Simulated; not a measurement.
**From the elastic tensor of ZrOs at 2 GPa (stress–strain coefficients) to moduli and sound speeds**

The calculation used DFT PBEsol, scalar-relativistic, plane waves, PAW. Plane waves to 420 eV; Γ-centred k mesh 14×14×14; Fermi-Dirac smearing of 0.15 eV. No spin polarisation.

The structure is cubic, space group Pm-3m (No. 221). Conventional cell: a = 3.237 Å, b = 3.237 Å, c = 3.237 Å, α = 90.00°, β = 90.00°, γ = 90.00°. Zr (site symmetry m-3m) is surrounded by 8 Os at 2.80 Å. Os (site symmetry m-3m) has 8 Zr at 2.80 Å as nearest neighbours.

In a metal, frequencies and elastic constants depend on the k mesh and the smearing, soft modes and shear constants most. Spin–orbit coupling is left out, which can shift energies with elements as heavy as these.

Relaxed-ion constants (GPa, on the Cartesian axes of the calculation):
C11 = 398.7, C12 = 150.1, C13 = 150.1, C22 = 398.7, C23 = 150.1, C33 = 398.7, C44 = 98.5, C55 = 98.5, C66 = 98.5 GPa; the others vanish.

Density 13.774 g/cm³; 2 atoms in 33.93 Å³.

The values that follow are for a polycrystal of randomly turned grains, by Hill's mean where one number stands.

| Quantity | Value |
| --- | --- |
| Bulk modulus, Voigt / Reuss / Hill | 233.0 / 233.0 / 233.0 GPa |
| Shear modulus, Voigt / Reuss / Hill | 108.8 / 107.4 / 108.1 GPa |
| Young's modulus | 281 GPa |
| Poisson ratio | 0.299 |
| Pugh ratio B/G | 2.16 |
| Universal anisotropy index | 0.07 |
| Longitudinal and transverse sound speeds | 5233 and 2802 m/s |
| Debye temperature from the mean sound speed | 363 K |

Cost: 1 run of about 1.8 core-minutes, on Arm Neoverse V1 (shared hosts).